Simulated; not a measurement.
**SiRu under changes of volume**

One of the cells (12.399 Å³/atom); the others are scaled copies at fixed shape and fractional positions:

```xyz
2
Lattice="2.9161 0.0000 0.0000 0.0000 2.9161 0.0000 0.0000 0.0000 2.9161" Properties=species:S:1:pos:R:3 pbc="T T T"
Ru    0.0000    0.0000    0.0000
Si    1.4581    1.4581    1.4581
```

The cell comes from a database or a generator and needn't be the stable form of this composition.

```yaml
Program: an electronic-structure code
Functional: PBEsol
Potentials_or_basis: built-in PAW
Cutoff: "420 eV (not typed: the program's choice for these potentials)"
k_mesh: 9 × 9 × 9
Occupations: fermi-dirac, width 0.05 eV
Spin: no spin polarisation
```

| volume (Å³/atom) | energy over the lowest point (meV/atom) | pressure (GPa) |
| --- | --- | --- |
| 11.655 | 35.73 | 17.8 |
| 11.903 | 13.74 | 10.7 |
| 12.151 | 2.15 | 4.3 |
| 12.399 | 0.00 | -1.5 |
| 12.647 | ? | ? |
| 12.895 | 20.29 | -11.3 |
| 13.143 | 41.01 | -15.4 |

Problem. What does the run at 12.647 Å³/atom give?

Solution. Energy over the lowest point 6.35 meV/atom; pressure -6.6 GPa.

Worked out: A Birch-Murnaghan fit of order 3 (a polynomial in V^(-2/3)) to the other rows has its minimum at 12.33 Å³/atom with B0 = V·E''(V) = 279 GPa and B' = 4.3. It gives 6.34 meV/atom at 12.647 Å³/atom, against the run's 6.35, and -dE/dV = -6.6 GPa, against -6.6.

Energies are extrapolated to zero smearing.

Caveats: the PAW data sets come from PBE, with cores solved anew for the run's functional, which leaves a small shift of forces and pressure.

Cost: 7 timed runs behind this (PBEsol single point; inputs of 2 atoms) took 0.96 to 1.5 s of wall time each (median 1.2 s), on one thread of Intel Xeon at 2.3 GHz. Launch command: `dft run input.yaml --threads 1 --pin off --max-ram 3584MiB --backend cpu --events-out ev --progress --plain --runs-dir out`. The hosts were shared with other jobs. The program was a development build.
